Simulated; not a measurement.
Zr$_{3}$O: computed properties

Level of theory: DFT PBE, scalar-relativistic, plane waves, PAW.

Settings: cutoff 420 eV, Γ-centred mesh 18×18×18 on the computed 4-atom cell, Gaussian smearing of 0.10 eV; no spin polarisation.

The structure is relaxed at this level of theory with its symmetry kept, and needn't be the ground state of this composition.

Space group Immm (No. 71). a = 3.286 Å, b = 4.628 Å, c = 9.499 Å, α = 90.00°, β = 90.00°, γ = 90.00°
```
atom  site  symmetry       x       y       z
  Zr    4j       mm2  0.5000  0.0000  0.6625
  Zr    2b       mmm  0.5000  0.0000  0.0000
   O    2c       mmm  0.5000  0.5000  0.0000
```

| Property | Result |
| --- | --- |
| Space group | Immm (No. 71) |
| Volume per atom | 18.06 Å³ |
| Formation energy from the elements' standard states (uncorrected) | -1.327 eV/atom |
| Kohn–Sham band gap | none (metal) |
| Density of states at the Fermi level | 3.1 states/eV per cell |
| Orbital (Löwdin) character within 0.5 eV of the Fermi level | Zr 4d 87 %, unprojected 5 % |
| Bader charge by site (e) | Zr (2 in the cell) 0.55, Zr (1 in the cell) 0.41, O (1 in the cell) -1.50 |

Another cell of Zr3O relaxed alike, in P6_322, lies 60 meV/atom lower, so this cell isn't the stable form at this level.

The cell was found from a structure generator's guess, not taken from experiment. Löwdin shares on free-atom orbitals overweight diffuse shells.

Wall time of the runs, where recorded: PBE single point (4 atoms), 4 min; PBE cell relaxation (2 runs, 4 to 8 atoms), 4.5 to 8.6 min each. They ran on one thread of Arm Neoverse V2. Launch command: `dft run input.yaml --threads 1 --pin off --max-ram 2560MiB --backend cpu --events-out ev --progress --plain --runs-dir out`. The times give a sense of scale, and aren't a controlled comparison. The hosts were shared with other jobs. The program was a development build.
